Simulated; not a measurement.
## Nb$_{2}$O$_{5}$: clamped-ion strain scan

Computed with DFT r2SCAN, scalar-relativistic, plane waves, PAW. The runs took a 500 eV cutoff, a Γ-centred 6×6×6 mesh and Gaussian smearing (0.05 eV). No spin polarisation. Energies are free energies at this smearing, counted from the undisturbed cell; pressure is positive in compression.

The starting cell (relaxed at this level; it needn't be the usual structure):

```
CELL_PARAMETERS angstrom
6.44747 -1.91193 0.00769
6.44747 1.91193 0.00769
-0.05359 0.00000 3.98238
ATOMIC_POSITIONS crystal
Nb 0.85365 0.85365 0.93349
Nb 0.14635 0.14635 0.06651
O 0.85121 0.85121 0.48794
O 0.14879 0.14879 0.51206
O 0.00000 0.00000 0.00000
O 0.68479 0.68479 0.00397
O 0.31521 0.31521 0.99603
```

The cell is strained by ε times the Voigt pattern (0, 0, 0, 0, 1, 0) (xx, yy, zz, yz, xz, xy; engineering shear) with fractional coordinates fixed.

| ε | ΔE (meV/atom) |
| --- | --- |
| -0.1000 | 26.7 |
| -0.0750 | 15.0 |
| -0.0500 | 6.6 |
| -0.0250 | 1.7 |
| 0.0000 | 0.0 |
| 0.0250 | 1.7 |
| 0.0500 | 6.7 |
| 0.0750 | 15.2 |
| 0.0875 | 20.8 |
| 0.1000 | 27.3 |

Time and hardware: 10 of the runs behind this (r2SCAN single point; inputs of 7 atoms) took 14 to 19 s of wall time each (median 16 s), on 2 threads of Intel Xeon Platinum 8259CL (Skylake/Cascade Lake). The hosts were shared with other jobs. The program was a development build.
